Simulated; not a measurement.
This was printed by a script on the program's Python interface, for a projected density of states of Ti3AlN, space group Pm-3m. What did the script look like? Use: PBEsol, PAW, cutoff 517 eV, 5×5×5 k-points, Fermi-Dirac smearing of 0.1 eV.

```yaml
crystal:
  lattice:
    - [4.11701, 0.00000, 0.00000]
    - [0.00000, 4.11701, 0.00000]
    - [0.00000, 0.00000, 4.11701]
  atoms:
    - { symbol: Ti, position: [0.50000, 0.00000, 0.50000] }
    - { symbol: Ti, position: [0.50000, 0.50000, 0.00000] }
    - { symbol: Ti, position: [0.00000, 0.50000, 0.50000] }
    - { symbol: Al, position: [0.00000, 0.00000, 0.00000] }
    - { symbol: N, position: [0.50000, 0.50000, 0.50000] }
```

```console
$ python ti3aln_pdos.py
E-EF      Ti 3S    Ti 4S    Ti 3P    Ti 3D    Al 3S    Al 3P     N 2S     N 2P
 -8.0     0.000    0.000    0.000    0.000    0.000    0.000    0.000    0.000
 -7.0     0.043    0.335    0.009    0.103    0.268    0.015    0.027    0.066
 -6.0     0.029    0.116    0.014    0.310    0.054    0.051    0.009    0.607
 -5.0     0.020    0.160    0.075    1.112    0.524    0.085    0.019    2.043
 -4.0     0.000    0.001    0.017    0.053    0.000    0.019    0.000    0.411
 -3.0     0.043    0.237    0.018    0.853    0.068    0.718    0.007    0.119
 -2.0     0.007    0.101    0.024    1.600    0.020    0.855    0.000    0.041
 -1.0     0.000    0.023    0.004    2.182    0.001    0.015    0.000    0.031
  0.0     0.000    0.063    0.003    1.296    0.004    0.051    0.001    0.041
  1.0     0.003    0.338    0.007    4.013    0.016    0.232    0.002    0.095
  2.0     0.002    0.031    0.002    3.738    0.016    0.074    0.002    0.018
  3.0     0.008    0.128    0.002    5.451    0.176    0.162    0.033    0.372
  4.0     0.001    0.010    0.002    0.554    0.020    0.259    0.006    0.064
```

The script that was run (others could print the same):

The script, `ti3aln_pdos.py`:
```python
import dft
import numpy as np


def main() -> None:
    cell = (
        dft.Lattice.cubic(4.117009)
        .space_group(221)
        .atom("Ti", [0.5, 0.0, 0.5])
        .atom("Al", [0.0, 0.0, 0.0])
        .atom("N", [0.5, 0.5, 0.5])
    )

    model = cell.calculation()
    model = model.occupations("fermi_dirac", width=0.1)
    model = model.functional("pbesol").kpoints(5, 5, 5)
    model = model.basis(38 * dft.Ry)
    model = model.scf(extra_bands=16).density_of_states(projected=True, energy_step=0.1)
    session = model.session()
    planned = session.plan(threads=1)
    result = planned.execute()
    report = result.report

    dos = result.density_of_states()
    energy = np.asarray(dos.energies_ev) - dos.fermi_ev
    curves = {}
    for site in result.projected_density_of_states().sites:
        for shell in site.shells:
            weight = sum(np.sum(curve.g_bin_mean_per_ev, axis=0) for curve in shell.curves)
            name = f"{site.species} {shell.label}"
            curves[name] = curves.get(name, 0) + weight

    print("E-EF   " + " ".join(f"{name:>8s}" for name in curves))
    for e in np.arange(-8, 4 + 0.1, 1.0):
        print(f"{e:5.1f}  " + " ".join(f"{np.interp(e, energy, g):8.3f}" for g in curves.values()))


if __name__ == "__main__":
    main()
```

Reading the output:
- No spin polarisation was allowed.
- Along an axis with an odd division the mesh misses the point at one half; a gap read on a finite mesh is an upper bound on this functional's gap.
- The crystal has a gap of about 0.11 eV on the mesh; bins of finite width blur the band edges.
- The structure comes from a database of computed cells and needn't be a stable or known phase.
- Curves are summed over the cell's atoms. Only shells that the potentials hold have channels, so projections don't add up to the total, least of all where a shell is missing (p of most metals); heights and places of peaks move with the mesh.
- The computed bands are complete only to about 7.3 eV above the Fermi level; beyond that the density of states is undercounted.
- Timing: 2.5 s on 1 thread of Intel(R) Xeon(R) Platinum 8259CL CPU @ 2.50GHz (Skylake/Cascade Lake), on a shared host, peak memory 0.43 GiB.

(Lines on the test bed's own set-up are left out of the output.)
